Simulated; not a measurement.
# SnS: response to strain

Aim: deform SnS (equal xy, yz and zx engineering shear strains of -3 %) and compute stress, forces and field gradients with LAPW, PAW and all-electron datasets made for the crystal.

Computed with an electronic-structure code (DFT PBEsol, scalar-relativistic, unless a step's input says otherwise).

### 1 The system as given

It takes space group Fm-3m (No. 225, cubic). Conventional cell: a = 5.800 Å, b = 5.800 Å, c = 5.800 Å, α = 90.00°, β = 90.00°, γ = 90.00°. Around Sn (site symmetry m-3m) lie 6 S at 2.90 Å. Around S (site symmetry m-3m) lie 6 Sn at 2.90 Å.

Structure file:

```
CELL_PARAMETERS angstrom
0.00000 2.90000 2.90000
2.90000 0.00000 2.90000
2.90000 2.90000 0.00000
ATOMIC_POSITIONS crystal
Sn 0.50000 0.50000 0.50000
S 0.00000 0.00000 0.00000
```

Atoms are numbered in the order of the input: Sn1, S2.

### 2 After the deformation

Space group Fm-3m before, R-3m after.

### 3 All-electron LAPW

The input, input.yaml:

```yaml
crystal:
  lattice:
    - [-0.087, 2.8565, 2.8565]
    - [2.8565, -0.087, 2.8565]
    - [2.8565, 2.8565, -0.087]
  atoms:
    - { symbol: Sn, position: [0.5, 0.5, 0.5] }
    - { symbol: S, position: [0.0, 0.0, 0.0] }
kpoints:
  mp_grid: { grid: [9, 9, 9] }
  band_path:
    path:
      - [0.0, 0.0, 0.0]
      - [0.5, 0.5, 0.5]
      - [0.2579113083, 0.5, 0.7420886917]
      - [-0.2579113083, 0.2579113083, 0.5]
      - [0.0, 0.0, 0.5]
      - [0.0, 0.0, 0.0]
      - [-0.3789556542, 0.0, 0.3789556542]
      - [0.0, 0.3789556542, 0.6210443458]
      - [0.0, 0.5, 0.5]
    npoints: 5
scf:
  occupations: { method: fermi_dirac, width: 0.03 }
hamiltonian:
  xc: pbesol
  pseudopotentials: { kind: all_electron, lapw: { basis_error: 0.0005 } }
output:
  forces: true
  stress: true
  eigenvalues: true
```

Launch:

```bash
$ dft run input.yaml --threads 1 --pin off --max-ram 3072MiB --backend cpu --events-out ev --progress --plain --runs-dir out
```

Standard output, shortened:

```text
LAPW: plane waves up to 7.177 Å⁻¹, error target 5.0e-4 eV per atom; small_component_spin mean_spin; S in spheres of 1.295 Å, 14 of its electrons in bands, Dirac shells []; Sn in spheres of 1.606 Å, 22 of its electrons in bands, Dirac shells []
[...]
Pseudopotentials: kind: all_electron
Pseudopotential: Sn, LAPW, valence charge 22, Koelling and Harmon's equation, gaussian nucleus
Pseudopotential: S, LAPW, valence charge 14, Koelling and Harmon's equation, gaussian nucleus
Functional definition: PBEsol
[...]
Crystal: 2 atoms, lattice volume = 48.745 Å³
Basis set: ecut = 196.23166027775957 eV, 319 PW (Γ), exchange–correlation at level 2
Bands: 22, of which v1, the nominal top of the filled ones, is band 18 counted from 1 (17 counted from 0)
Symmetry: 12 space group operations
Space group: R-3m (ITA 166), of the structure as read, at distance tolerance 3.7e-5 Å
k-points: 85 of 729
[...]
SCF iter   1: F=—  HF=-178861.719449 eV  |F-HF|=—  |Δ(HF+E_count)|=         —  Δρ=2.85e-2  dr2=8.58e-1  ethr=2.38e-3  ⟨swp⟩=2.0  Hψ=12267  notcnv=0
[...]
SCF iter   7: F=-178861.417330 eV  HF=-178861.417330 eV  |F-HF|=3.90e-9  |Δ(HF+E_count)|=  5.53e-10  Δρ=3.54e-6  dr2=6.17e-9  ethr=1.90e-9  ⟨swp⟩=2.0  Hψ=5612  notcnv=0
[...]
NSCF: frozen V_eff on 41 k-points
SCF converged after 7 iterations
Free energy (F): -178861.417330 eV
[...]
E sigma→0 (E₀):  -178861.417321 eV
Entropy (-TS):   -0.000017 eV (-0.009 meV/atom)
Fermi energy:    10.669253 eV
[...]
--- Forces (eV/Å), atoms counted from 1 ---
  atom   1  Sn     0.00000000    -0.00000000    -0.00000000
  atom   2  S     -0.00000000    -0.00000000     0.00000000
[...]
--- Stress (GPa, compression-positive) ---
       -1.699439       0.580095       0.580095
        0.580095      -1.699439       0.580095
        0.580095       0.580095      -1.699439
  P = ⅓ Tr σ = -1.6994 GPa (-16.994 kbar)
--- Band table (eV; the first three rows and the last of 85) ---
  k-point 0: bands = ["-194.9028", "-139.9665", "-139.9665", "-139.9587", "-118.8691", "-74.7076", "-74.7034", "-74.7034", "-11.0276", "-11.0276", "-11.0259", "-11.0167", "-11.0167", "-3.4745", "5.6615", "7.8367", "7.8367", "8.1802", "15.2884", "15.3409", "15.3409", "16.1811"]
[...]
```

Wall time 21 s (1 thread of Intel Xeon Platinum 8175M at 2.50GHz (Skylake/Cascade Lake), shared host); peak memory 0.43 GiB.

This run gives: pressure -1.70 GPa.

### 4 PAW with frozen cores

The input, input.yaml:

```yaml
crystal:
  lattice:
    - [-0.087, 2.8565, 2.8565]
    - [2.8565, -0.087, 2.8565]
    - [2.8565, 2.8565, -0.087]
  atoms:
    - { symbol: Sn, position: [0.5, 0.5, 0.5] }
    - { symbol: S, position: [0.0, 0.0, 0.0] }
kpoints:
  mp_grid: { grid: [9, 9, 9] }
scf:
  occupations: { method: fermi_dirac, width: 0.03 }
hamiltonian:
  xc: pbesol
  pseudopotentials: { kind: paw }
output:
  forces: true
  stress: true
  eigenvalues: true
  efg: { contact_densities: true }
```

Launch:

```bash
$ dft run input.yaml --threads 1 --pin off --max-ram 3072MiB --backend cpu --events-out ev --progress --plain --runs-dir out
```

Standard output, shortened:

```text
Sn: output.efg is read without spin–orbit coupling, which moves field gradients at and beside such atoms by some per cent and up to a factor of two; PAW files take it under magnetization.noncollinear and magnetization.spin_orbit
[...]
Pseudopotentials: kind: paw
Pseudopotential: Sn, paw, valence charge 14, recommended cutoff 420 eV (normal)
Pseudopotential: S, paw, valence charge 6, recommended cutoff 420 eV (normal)
[... 1 set-up line as earlier in the session ...]
[...]
Crystal: 2 atoms, lattice volume = 48.745 Å³
Basis set: ecut = 420 eV, 947 PW (Γ), exchange–correlation on 60×60×60 points (8 copies of the dense FFT grid, shifted against one another)
Bands: 14, of which v1, the nominal top of the filled ones, is band 10 counted from 1 (9 counted from 0)
[... 2 set-up lines as earlier in the session ...]
k-points: 85 of 729
[...]
--- Forces (eV/Å), atoms counted from 1 ---
  atom   1  Sn     0.00000000     0.00000000    -0.00000000
  atom   2  S      0.00000000     0.00000000     0.00000000
[...]
--- Stress (GPa, compression-positive) ---
       -1.705868       0.580847       0.580847
        0.580847      -1.705868       0.580847
        0.580847       0.580847      -1.705868
  P = ⅓ Tr σ = -1.7059 GPa (-17.059 kbar)
--- PAW observables at the nuclei: V_zz in 10²¹ V/m², potentials from the cell's mean, atoms counted from 1 ---
  atom   1  Sn V_zz =    +0.219111   η = 0.0000   by run symmetry: allowed
            electrostatic potential = -8171.104970 V   contact ρ = 1234705.779841 e/Å³
  atom   2  S  V_zz =    -0.838965   η = 0.0000   by run symmetry: allowed
            electrostatic potential = -1634.929691 V   contact ρ = 19705.126627 e/Å³
--- Band table (eV; the first three rows and the last of 85) ---
  k-point 0: bands = ["-13.0129", "-13.0129", "-13.0115", "-13.0016", "-13.0016", "-5.4588", "3.6766", "5.8530", "5.8530", "6.1966", "13.3036", "13.3566", "13.3566", "14.1971"]
[...]
```

It took 5.6 s on 1 thread of Intel Xeon Platinum 8175M at 2.50GHz (Skylake/Cascade Lake), shared host; peak memory 0.46 GiB.

Read from it: pressure -1.71 GPa; gap on the k mesh 0.40 eV (an odd mesh misses the zone boundary); Vzz Sn1 0.22 (η = 0.00), S2 -0.84 (η = 0.00) (10²¹ V/m²).

### 5 All-electron PAW on datasets made for the crystal

input.yaml: that of step 4 with these lines changed.

```diff
@@ -14,3 +14,3 @@
   xc: pbesol
-  pseudopotentials: { kind: paw }
+  pseudopotentials: { kind: all_electron, datasets: crystal }
 output:
```

Launch:

```bash
$ dft run input.yaml --threads 1 --pin off --max-ram 3072MiB --backend cpu --events-out ev --progress --plain --runs-dir out
```

Standard output, shortened:

```text
[...]
Sn: output.efg is read without spin–orbit coupling, which moves field gradients at and beside such atoms by some per cent and up to a factor of two; PAW files take it under magnetization.noncollinear and magnetization.spin_orbit
[...]
[... 1 set-up line as earlier in the session ...]
Pseudopotential: Sn, paw, valence charge 14, recommended cutoff 260 eV (normal), Koelling and Harmon's equation, gaussian nucleus
Pseudopotential: S, paw, valence charge 6, recommended cutoff 260 eV (normal), Koelling and Harmon's equation, gaussian nucleus
[... 1 set-up line as earlier in the session ...]
[...]
Crystal: 2 atoms, lattice volume = 48.745 Å³
Basis set: ecut = 260 eV, 483 PW (Γ), exchange–correlation on 48×48×48 points (8 copies of the dense FFT grid, shifted against one another)
Bands: 14, of which v1, the nominal top of the filled ones, is band 10 counted from 1 (9 counted from 0)
[... 1 set-up line as earlier in the session ...]
[...]
--- Forces (eV/Å), atoms counted from 1 ---
  atom   1  Sn    -0.00000000     0.00000000     0.00000000
  atom   2  S     -0.00000000     0.00000000    -0.00000000
[...]
--- Stress (GPa, compression-positive) ---
       -1.699542       0.580101       0.580101
        0.580101      -1.699542       0.580101
        0.580101       0.580101      -1.699542
  P = ⅓ Tr σ = -1.6995 GPa (-16.995 kbar)
--- PAW observables at the nuclei: V_zz in 10²¹ V/m², potentials from the cell's mean, atoms counted from 1 ---
  atom   1  Sn V_zz =    +0.250212   η = 0.0000   by run symmetry: allowed
            electrostatic potential = -8169.159266 V   contact ρ = 1234605.535641 e/Å³
  atom   2  S  V_zz =    -0.837524   η = 0.0000   by run symmetry: allowed
            electrostatic potential = -1633.503632 V   contact ρ = 19723.069444 e/Å³
--- Band table (eV; the first three rows and the last of 85) ---
  k-point 0: bands = ["-11.0276", "-11.0276", "-11.0258", "-11.0167", "-11.0167", "-3.4745", "5.6616", "7.8367", "7.8367", "8.1802", "15.2885", "15.3410"]
[...]
```

Wall time 13 s (1 thread of Intel Xeon Platinum 8175M at 2.50GHz (Skylake/Cascade Lake), shared host); peak memory 0.5 GiB.

This run gives: pressure -1.70 GPa; gap on the k mesh 0.40 eV (an odd mesh misses the zone boundary); Vzz Sn1 0.25 (η = 0.00), S2 -0.84 (η = 0.00) (10²¹ V/m²).

### 6 Side by side

Stress (GPa, compression positive):

```csv
method,xx,yy,zz,yz,xz,xy
LAPW,-1.70,-1.70,-1.70,0.58,0.58,0.58
PAW,-1.71,-1.71,-1.71,0.58,0.58,0.58
crystal datasets,-1.70,-1.70,-1.70,0.58,0.58,0.58
```

| method | pressure (GPa) | gap on the k mesh (eV) | Vzz Sn1 (10²¹ V/m²) | Vzz S2 (10²¹ V/m²) | SCF cycles, all passes |
| --- | --- | --- | --- | --- | --- |
| LAPW | -1.70 | – | – | – | 7 |
| PAW | -1.71 | 0.40 | 0.22 | -0.84 | 6 |
| crystal datasets | -1.70 | 0.40 | 0.25 | -0.84 | 8 |

### 7 What came out

| quantity | value |
| --- | --- |
| pressure | LAPW -1.70, PAW -1.71, crystal datasets -1.70 GPa |
| largest shear or deviatoric stress (LAPW) | 0.58 GPa |

The largest part of the stress beyond the pressure is 0.58 GPa in size; the atoms are carried along and not relaxed. No run of the undeformed cell stands beside it, so the pressure holds what the given cell had before the change. PAW: stress within 0.01 GPa of LAPW. Crystal datasets: stress within 0.01 GPa of LAPW.
